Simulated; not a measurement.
Crystal: MnAs.

```xyz
4
Lattice="3.7100 0.0000 0.0000 -1.8550 3.2130 0.0000 0.0000 0.0000 5.6910" Properties=species:S:1:pos:R:3 pbc="T T T"
As    1.8550    1.0710    4.2683
As    0.0000    2.1420    1.4227
Mn    0.0000    0.0000    2.8455
Mn    0.0000    0.0000    0.0000
```

Base run:

| Property | Result |
| --- | --- |
| Program | unnamed code |
| Functional | r2SCAN |
| Potentials or basis | all-electron LAPW, scalar-relativistic |
| Cutoff | 254 eV |
| Density cutoff | 1016 eV |
| Basis error allowed | 0.002 eV/atom |
| k mesh | 8 × 8 × 5 |
| Occupations | fermi-dirac, width 0.05 eV |
| Spin | collinear spin, ferromagnetic start |
| Starting moments | [0.0, 0.0, 4.0, 4.0] μB |

Its results: pressure 1.8 GPa; net moment 7.23 μB per cell; site moments As -0.19; Mn +3.78 μB.

Q: After a change of settings the same cell gave: pressure -14.0 GPa; net moment 5.88 μB per cell; site moments As -0.12; Mn +3.02 μB. Which change was it?
A. functional from r2SCAN to PBE
B. functional from r2SCAN to PBEsol
C. functional from r2SCAN to PBEsol; basis error allowed from 0.002 eV/atom to 0.001 eV/atom
D. functional from r2SCAN to LDA

A: D.

Caveats: only a ferromagnetic start was run, and an antiferromagnetic order may lie lower in energy.

Not every run made on this cell is shown here.

Wall time of the runs with 4 atoms in the input: PBEsol single point, 16 s; PBE band structure, 24 s; LDA band structure, 24 s; PBEsol band structure, 26 s; r2SCAN band structure, 36 s. They ran on 4 threads of Intel Xeon Platinum 8259CL (Skylake/Cascade Lake) or Intel Xeon Platinum 8488C (Sapphire Rapids). Each time covers all that its run computed. The hosts were shared, so the times are rough. The program was a development build.
